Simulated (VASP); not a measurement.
# Zn3N2 (Ia-3) in VASP: a series of runs, part 4 of 4

VASP 6.6.1. Earlier steps stand in the parts before.

## Step 5: Relaxation of cell and atoms, PBEsol

This run uses another cell than the first one, of 11.41 Å³/atom, 0.990 times its volume.

INCAR reads:

```
SYSTEM = Zn3N2
PREC = Accurate
ENCUT = 600
EDIFF = 1E-7
ISMEAR = 0
SIGMA = 0.03
LREAL = Auto
LASPH = .TRUE.
NELM = 80
ALGO = Normal
ISIF = 3
LWAVE = .FALSE.
LCHARG = .FALSE.
GGA = PS
IBRION = 2
NSW = 90
EDIFFG = -0.005
KPAR = 8
```

KPOINTS reads:

```
regular mesh
0
G
  4 4 4
  0 0 0
```

POSCAR reads:

```
Zn3N2                                   
1.0
   -4.8501324215      4.8501324215      4.8501324215
    4.8501324215     -4.8501324215      4.8501324215
    4.8501324215      4.8501324215     -4.8501324215
  Zn              N             
    24    16
Direct
     0.2773197462868282    0.0262340676221147    0.0488714905276760
     0.7489143213352867    0.2226802537131718    0.2715517442408477
     0.0226374229055613    0.4737659323778853    0.7510856786647133
     0.4773625770944387    0.2284482557591521    0.4511285094723240
     0.4511285094723240    0.4773625770944387    0.2284482557591521
     0.0262340676221147    0.0488714905276760    0.2773197462868282
     0.2715517442408477    0.7489143213352867    0.2226802537131718
     0.4737659323778853    0.7510856786647133    0.0226374229055613
     0.7510856786647133    0.0226374229055613    0.4737659323778853
     0.2226802537131718    0.2715517442408477    0.7489143213352867
     0.0488714905276760    0.2773197462868282    0.0262340676221147
     0.2284482557591521    0.4511285094723240    0.4773625770944387
     0.5262340676221147    0.2489143213352865    0.9773625770944385
     0.7284482557591520    0.2510856786647134    0.7773197462868282
     0.9737659323778853    0.9511285094723240    0.7226802537131718
     0.5488714905276760    0.5226374229055615    0.7715517442408480
     0.5226374229055615    0.7715517442408480    0.5488714905276760
     0.9773625770944385    0.5262340676221147    0.2489143213352865
     0.2510856786647134    0.7773197462868282    0.7284482557591520
     0.7226802537131718    0.9737659323778853    0.9511285094723240
     0.2489143213352865    0.9773625770944385    0.5262340676221147
     0.7773197462868282    0.7284482557591520    0.2510856786647134
     0.9511285094723240    0.7226802537131718    0.9737659323778853
     0.7715517442408480    0.5488714905276760    0.5226374229055615
     0.7299986042387195    0.4799986042387196    0.2500000000000000
     0.7500000000000000    0.7700013957612805    0.0200013957612804
     0.0200013957612804    0.7500000000000000    0.7700013957612805
     0.2500000000000000    0.7299986042387195    0.4799986042387196
     0.4799986042387196    0.2500000000000000    0.7299986042387195
     0.7700013957612805    0.0200013957612804    0.7500000000000000
     0.2700013957612804    0.5200013957612805    0.7500000000000000
     0.2500000000000000    0.2299986042387196    0.9799986042387195
     0.9799986042387195    0.2500000000000000    0.2299986042387196
     0.7500000000000000    0.2700013957612804    0.5200013957612805
     0.5200013957612805    0.7500000000000000    0.2700013957612804
     0.2299986042387196    0.9799986042387195    0.2500000000000000
     0.5000000000000000    0.0000000000000000    1.0000000000000000
     0.0000000000000000    0.0000000000000000    0.5000000000000000
     0.0000000000000000    0.5000000000000000    1.0000000000000000
     0.5000000000000000    0.5000000000000000    0.5000000000000000
```

Potentials or basis: VASP PAW PBE potentials, release 64 (Zn, N).

The run is started by

```console
$ cat potpaw_PBE.64/Zn/POTCAR potpaw_PBE.64/N/POTCAR > POTCAR
$ mpirun -np 8 vasp_std > vasp.out
```

OUTCAR:

```text
SYSTEM = Zn3N2
   PREC = Accurate
   ENCUT = 600
   EDIFF = 1E-7
   ISMEAR = 0
   LREAL = Auto
   LASPH = .TRUE.
   NELM = 80
   ISIF = 3
   GGA = PS
   IBRION = 2
   NSW = 90
   EDIFFG = -0.005

 ion  position               nearest neighbor table
   1  0.277  0.026  0.049-  36 1.99  32 2.04  37 2.11  27 2.28  13 2.69  19 2.69  15 2.74  23 2.74
                             4 2.76
   2  0.749  0.223  0.272-  34 1.99  33 2.04  37 2.11  25 2.28  13 2.69  20 2.69  18 2.74  24 2.74
                             9 2.76
   3  0.023  0.474  0.751-  31 1.99  34 2.04  39 2.11  27 2.28  14 2.69  23 2.69  19 2.74  24 2.74
                            10 2.76
   4  0.477  0.228  0.451-  36 1.99  34 2.04  40 2.11  29 2.28  16 2.69  24 2.69  21 2.74  14 2.74
                             1 2.76
   5  0.451  0.477  0.228-  32 1.99  35 2.04  40 2.11  25 2.28  17 2.69  24 2.69  22 2.74  13 2.74
                            11 2.76
   6  0.026  0.049  0.277-  33 1.99  36 2.04  38 2.11  26 2.28  22 2.69  21 2.69  20 2.74  23 2.74
                            12 2.76
   7  0.272  0.749  0.223-  35 1.99  36 2.04  39 2.11  28 2.28  18 2.69  23 2.69  21 2.74  17 2.74
                             8 2.76
   8  0.474  0.751  0.023-  35 1.99  31 2.04  37 2.11  26 2.28  19 2.69  20 2.69  22 2.74  16 2.74
                             7 2.76
   9  0.751  0.023  0.474-  34 1.99  35 2.04  38 2.11  30 2.28  15 2.69  22 2.69  14 2.74  17 2.74
[... 33 lines left out ...]
  27  0.020  0.750  0.770-  24 1.99  15 1.99  23 2.04  19 2.04   1 2.28   3 2.28
  28  0.250  0.730  0.480-  19 1.99  21 1.99  17 2.04  18 2.04   7 2.28  12 2.28
  29  0.480  0.250  0.730-  13 1.99  14 1.99  16 2.04  21 2.04   4 2.28  10 2.28
  30  0.770  0.020  0.750-  17 1.99  20 1.99  14 2.04  15 2.04   9 2.28  11 2.28
[... 8 lines left out ...]
  39  0.000  0.500  0.000-   3 2.11  18 2.11  11 2.11  14 2.11   7 2.11  23 2.11
  40  0.500  0.500  0.500-   4 2.11   5 2.11  12 2.11  16 2.11  17 2.11  24 2.11

  LATTYP: Found a body centered cubic cell.
 ALAT       =     9.7002648430

  Lattice vectors:

 A1 = (  -4.8501324215,   4.8501324215,   4.8501324215)
 A2 = (   4.8501324215,  -4.8501324215,   4.8501324215)
 A3 = (   4.8501324215,   4.8501324215,  -4.8501324215)

Analysis of symmetry for initial positions (statically):
=====================================================================
 Subroutine PRICEL returns:
 Original cell was already a primitive cell.

 Routine SETGRP: Setting up the symmetry group for a
[... 219 lines left out ...]
   NGX = 33   NGY = 33   NGZ = 33

--------------------------------------- Ionic step        1  -------------------------------------------

 number of electron     368.0000076 magnetization

 Free energy of the ion-electron system (eV)
  ---------------------------------------------------
  ext. energy  EPLUGINS =         0.00000000
  ---------------------------------------------------
  free energy    TOTEN  =      -173.93810689 eV

  energy without entropy =     -173.93729520  energy(sigma->0) =     -173.93770105

------------------------ aborting loop because EDIFF is reached ----------------------------------------

  FORCE on cell =-STRESS in cart. coord.  units (eV):
  Direction    XX          YY          ZZ          XY          YZ          ZX
  --------------------------------------------------------------------------------------
  -------------------------------------------------------------------------------------
  Total        0.1565283      0.1565283      0.1565283     -0.0000000      0.0000000     -0.0000000
  in kB        0.5495189      0.5495189      0.5495189     -0.0000000      0.0000000     -0.0000000
  external PRESSURE =       0.5495189 kB  Pullay stress =       0.0000000 kB
[... 209 lines left out ...]
--------------------------------------- Ionic step        4  -------------------------------------------

 number of electron     368.0000076 magnetization

 Free energy of the ion-electron system (eV)
  ---------------------------------------------------
  ext. energy  EPLUGINS =         0.00000000
  ---------------------------------------------------
  free energy    TOTEN  =      -173.93827256 eV

  energy without entropy =     -173.93746131  energy(sigma->0) =     -173.93786694

 E-fermi :   3.0023     XC(G=0): -11.9457

 val. band max:        2.9920906278   @ k =   0.0000   0.0000   0.0000
 cond. band min:       3.9822040789   @ k =   0.2500   0.0000   0.0000
 fundamental gap:      0.9901134510
 Fermi energy:         3.0022854941

 k-point     1 :       0.0000    0.0000    0.0000
  band No.  band energies     occupation
      1     -12.4917      2.00000
      2     -11.3800      2.00000
      3     -11.3800      2.00000
      4     -11.3342      2.00000
      5     -11.3342      2.00000
      6     -11.3342      2.00000
[... 1581 lines left out ...]
    195       7.4632      0.00000
    196       7.4632      0.00000
 [bands above 196 left out]

------------------------ aborting loop because EDIFF is reached ----------------------------------------

  FORCE on cell =-STRESS in cart. coord.  units (eV):
  Direction    XX          YY          ZZ          XY          YZ          ZX
  --------------------------------------------------------------------------------------
  -------------------------------------------------------------------------------------
  Total       -0.0435439     -0.0435439     -0.0435439     -0.0000000      0.0000000      0.0000000
  in kB       -0.1527979     -0.1527979     -0.1527979     -0.0000000      0.0000000      0.0000000
  external PRESSURE =      -0.1527979 kB  Pullay stress =       0.0000000 kB
[... 55 lines left out ...]
  FREE ENERGIE OF THE ION-ELECTRON SYSTEM (eV)
  ---------------------------------------------------
  free  energy   TOTEN  =      -173.9382725625 eV

  energy  without entropy=     -173.9374613149  energy(sigma->0) =     -173.93786694

 reached required accuracy - stopping structural energy minimisation
```

OSZICAR:

```text
N       E                     dE             d eps       ncg     rms          rms(c)
DAV:   1     0.491895640137E+04    0.49190E+04   -0.16951E+05  3520   0.280E+03
DAV:   2     0.945569446006E+03   -0.39734E+04   -0.38104E+04  3520   0.740E+02
DAV:   3    -0.473021749725E+02   -0.99287E+03   -0.92498E+03  3564   0.276E+02
DAV:   4    -0.197164091446E+03   -0.14986E+03   -0.14544E+03  3964   0.105E+02
[... 37 lines left out ...]
DAV:   2    -0.173938277627E+03    0.17195E-04   -0.48115E-04  4344   0.113E-01    0.240E-02
DAV:   3    -0.173938274276E+03    0.33511E-05   -0.19571E-05  3816   0.152E-02    0.135E-02
DAV:   4    -0.173938272713E+03    0.15629E-05   -0.50859E-06  3928   0.655E-03    0.253E-03
DAV:   5    -0.173938272601E+03    0.11258E-06   -0.12220E-06  4328   0.445E-03    0.121E-03
DAV:   6    -0.173938272562E+03    0.38053E-07   -0.14288E-07  2024   0.139E-03
   4 F= -.17393827E+03 E0= -.17393787E+03  d E =-.525061E-04
```

Wall time 32 min (8 MPI ranks of AMD EPYC 7R43 (Zen 3), shared host); peak memory 1.2 GiB.

What came out:

| Property | Result |
| --- | --- |
| Free energy | -173.9383 eV |
| Relaxed volume | 11.41 Å³/atom |
| Relaxed cell | a = 8.402 Å, b = 8.402 Å, c = 8.402 Å, α = 109.47°, β = 109.47°, γ = 109.47° |
| Space group after relaxing (to 0.05 Å) | Ia-3 (No. 206) |
| Energy gained by relaxing | 0.0 meV/atom |
| Ionic steps | 4 |
| Pressure after relaxing | 0.0 GPa |
| Largest force after relaxing | 0.003 eV/Å |
| Band gap on the k mesh | none (metal or under the smearing width) |

Forces on the atoms (eV/Å):
```
Zn   0.000 -0.002 -0.001
Zn   0.001  0.000  0.002
Zn   0.000 -0.002  0.001
Zn   0.000  0.002 -0.001
Zn  -0.001  0.000  0.002
Zn  -0.002 -0.001  0.000
Zn   0.002  0.001  0.000
Zn  -0.002  0.001  0.000
Zn   0.001  0.000 -0.002
Zn   0.000  0.002  0.001
Zn  -0.001  0.000 -0.002
Zn   0.002 -0.001  0.000
Zn   0.002 -0.001  0.000
Zn  -0.002 -0.001  0.000
Zn   0.002  0.001  0.000
Zn   0.001  0.000 -0.002
Zn   0.000 -0.002  0.001
Zn   0.000  0.002 -0.001
Zn  -0.001  0.000 -0.002
Zn   0.000  0.002  0.001
Zn  -0.001  0.000  0.002
Zn   0.000 -0.002 -0.001
Zn   0.001  0.000  0.002
Zn  -0.002  0.001  0.000
N    0.000  0.000  0.003
N   -0.003  0.000  0.000
N    0.000 -0.003  0.000
N    0.003  0.000  0.000
N    0.000  0.003  0.000
N    0.000  0.000 -0.003
N    0.000  0.000 -0.003
N    0.003  0.000  0.000
N    0.000  0.003  0.000
N   -0.003  0.000  0.000
N    0.000 -0.003  0.000
N    0.000  0.000  0.003
N    0.000  0.000  0.000
N    0.000  0.000  0.000
N    0.000  0.000  0.000
N    0.000  0.000  0.000
```

The path:
| step | energy change (eV) | largest force (eV/Å) | pressure (GPa) | volume (Å³) |
| --- | --- | --- | --- | --- |
| 1 | 0.0000 | 0.0076 | 0.05 | 456.37 |
| 2 | -0.0001 | 0.0060 | -0.03 | 456.63 |
| 3 | -0.0001 | 0.0059 | -0.03 | 456.63 |
| 4 | -0.0002 | 0.0030 | -0.02 | 456.58 |

Final structure:
```cif
data_structure
_symmetry_space_group_name_H-M 'P 1'
_symmetry_Int_Tables_number 1
_cell_length_a 8.4020
_cell_length_b 8.4020
_cell_length_c 8.4020
_cell_angle_alpha 109.471
_cell_angle_beta 109.471
_cell_angle_gamma 109.471
_cell_volume 456.58
loop_
_atom_site_label
_atom_site_type_symbol
_atom_site_fract_x
_atom_site_fract_y
_atom_site_fract_z
_atom_site_occupancy
Zn1 Zn 0.27730 0.02619 0.04877 1
Zn2 Zn 0.74889 0.22270 0.27147 1
Zn3 Zn 0.02258 0.47381 0.75111 1
Zn4 Zn 0.47742 0.22853 0.45123 1
Zn5 Zn 0.45123 0.47742 0.22853 1
Zn6 Zn 0.02619 0.04877 0.27730 1
Zn7 Zn 0.27147 0.74889 0.22270 1
Zn8 Zn 0.47381 0.75111 0.02258 1
Zn9 Zn 0.75111 0.02258 0.47381 1
Zn10 Zn 0.22270 0.27147 0.74889 1
Zn11 Zn 0.04877 0.27730 0.02619 1
Zn12 Zn 0.22853 0.45123 0.47742 1
Zn13 Zn 0.52619 0.24889 0.97742 1
Zn14 Zn 0.72853 0.25111 0.77730 1
Zn15 Zn 0.97381 0.95123 0.72270 1
Zn16 Zn 0.54877 0.52258 0.77147 1
Zn17 Zn 0.52258 0.77147 0.54877 1
Zn18 Zn 0.97742 0.52619 0.24889 1
Zn19 Zn 0.25111 0.77730 0.72853 1
Zn20 Zn 0.72270 0.97381 0.95123 1
Zn21 Zn 0.24889 0.97742 0.52619 1
Zn22 Zn 0.77730 0.72853 0.25111 1
Zn23 Zn 0.95123 0.72270 0.97381 1
Zn24 Zn 0.77147 0.54877 0.52258 1
N1 N 0.73007 0.48007 0.25000 1
N2 N 0.75000 0.76993 0.01993 1
N3 N 0.01993 0.75000 0.76993 1
N4 N 0.25000 0.73007 0.48007 1
N5 N 0.48007 0.25000 0.73007 1
N6 N 0.76993 0.01993 0.75000 1
N7 N 0.26993 0.51993 0.75000 1
N8 N 0.25000 0.23007 0.98007 1
N9 N 0.98007 0.25000 0.23007 1
N10 N 0.75000 0.26993 0.51993 1
N11 N 0.51993 0.75000 0.26993 1
N12 N 0.23007 0.98007 0.25000 1
N13 N 0.50000 0.00000 0.00000 1
N14 N 0.00000 0.00000 0.50000 1
N15 N 0.00000 0.50000 0.00000 1
N16 N 0.50000 0.50000 0.50000 1
```

Caveat: the PAW data sets were made with another functional, which shifts forces and pressure a little.
